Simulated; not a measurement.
## Thermal properties of Sn2Ir from its phonons

Theory: DFT PBE, scalar-relativistic, plane waves, PAW. Settings: 420 eV plane-wave cutoff, Γ-centred 12×12×12 mesh, Fermi-Dirac smearing of 0.15 eV. No spin polarisation. Phonons by linear response, acoustic sum rule imposed.

Equilibrium structure at this level:
Space group Fm-3m (No. 225). a = 6.437 Å, b = 6.437 Å, c = 6.437 Å, α = 90.00°, β = 90.00°, γ = 90.00°
| atom | site | symmetry | x | y | z |
| --- | --- | --- | --- | --- | --- |
| Sn | 8c | -43m | 0.2500 | 0.7500 | 0.7500 |
| Ir | 4a | m-3m | 0.0000 | 0.0000 | 0.0000 |

It was relaxed at this level from a cell as deposited in COD. In a metal, frequencies and elastic constants depend on the k mesh and the smearing, soft modes and shear constants most. Some empty bands missed the eigensolver's threshold. Spin–orbit coupling is left out, which matters for heavy elements. The q mesh is coarse, so values between its points are rough.

Force constants from linear response on a 2×2×2 q mesh, interpolated to a fine mesh.

Phonon density of states, in bins of 5 cm⁻¹:
bin centre (cm⁻¹), share of modes (%) and a bar:
```
      2.5        0.0
      7.5        0.0
     12.5        0.1
     17.5        0.1
     22.5        0.2 #
     27.5        0.3 #
     32.5        0.5 ##
     37.5        0.7 ###
     42.5        0.9 ####
     47.5        1.3 #####
     52.5        2.0 ########
     57.5        3.0 ############
     62.5        3.2 ############
     67.5        3.1 ############
     72.5        3.0 ############
     77.5        3.0 ############
     82.5        2.3 #########
     87.5        2.2 #########
     92.5        2.8 ###########
     97.5        4.5 ##################
    102.5        5.3 #####################
    107.5        4.6 ##################
    112.5        4.4 #################
    117.5        4.2 #################
    122.5        4.3 #################
    127.5        4.3 #################
    132.5        4.0 ################
    137.5        3.0 ############
    142.5        3.9 ###############
    147.5        5.8 #######################
    152.5        5.9 #######################
    157.5        6.9 ###########################
    162.5        7.6 ##############################
    167.5        2.7 ###########
```

Q: Give the zero-point energy per atom.

A: 21.4 meV.

Q: How large are the vibrational entropy and heat capacity at 300 K?

A: S = 5.02 k_B and C_V = 2.92 k_B per atom, 97 % of the Dulong–Petit value.

Q: Tabulate them against temperature.

A:
```csv
T (K),F_vib (meV/atom),S (k_B/atom),C_V (k_B/atom)
100,14.5,2.03,2.37
200,-11.6,3.86,2.82
300,-50.1,5.02,2.92
400,-97.2,5.87,2.95
500,-150.7,6.53,2.97
600,-209.4,7.07,2.98
700,-272.3,7.53,2.98
800,-339.0,7.93,2.99
900,-408.8,8.28,2.99
1000,-481.6,8.60,2.99
```

The PBE phonon run behind this took 6.9 min of wall time on one thread of Intel Xeon 6975P-C (Granite Rapids), with a peak memory of 1.9 GiB. Launch command: `dft run input.yaml --threads 1 --pin off --max-ram 2560MiB --backend cpu --events-out ev --progress --plain --runs-dir out`. The host was shared with other jobs. The program was a development build.
